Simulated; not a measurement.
Convergence of InRh

```
CELL_PARAMETERS angstrom
3.20968 0.00000 0.00000
0.00000 3.20968 0.00000
0.00000 0.00000 3.20968
ATOMIC_POSITIONS crystal
In 0.00000 0.00000 0.00000
Rh 0.50000 0.50000 0.50000
```

Atoms are numbered in the order listed.

The cell is the one relaxed in the Materials Project (mp-899), not relaxed further here; entries there can be hypothetical.

Spin–orbit coupling is left out, though it moves levels of the heavy atoms by tenths of an eV or more.

Level of theory: DFT, r2SCAN, all-electron LAPW, scalar-relativistic.

The runs use a Γ-centred 11×11×11 k mesh, Fermi–Dirac smearing of 0.03 eV, basis error target 0.25 meV/atom, no spin polarisation. One setting is then changed at a time.

| LAPW cutoff (eV) | free energy less the base's (meV/atom) | P (GPa) |
| --- | --- | --- |
| 299 (base) | 0.0 | -0.80 |
| 90 | ? | ? |
| 180 | 5.7 | -0.74 |
| 260 | 0.3 | -0.80 |
| 500 | -0.1 | -0.80 |

Task: What belongs in the row "90", column "free energy less the base's (meV/atom)"?

Result: 342.

Task: Give the missing entry: row "90", column "P (GPa)".

Result: 3.71.

Run times: 5 timed runs behind this (inputs of 2 atoms) took 13 to 36 s of wall time each (median 19 s), on one thread (processor not recorded). Launch command of the longest: `dft run input.yaml --threads 1 --pin off --max-ram 2048MiB --backend cpu --events-out ev --progress --plain --runs-dir out`. The program was a development build.
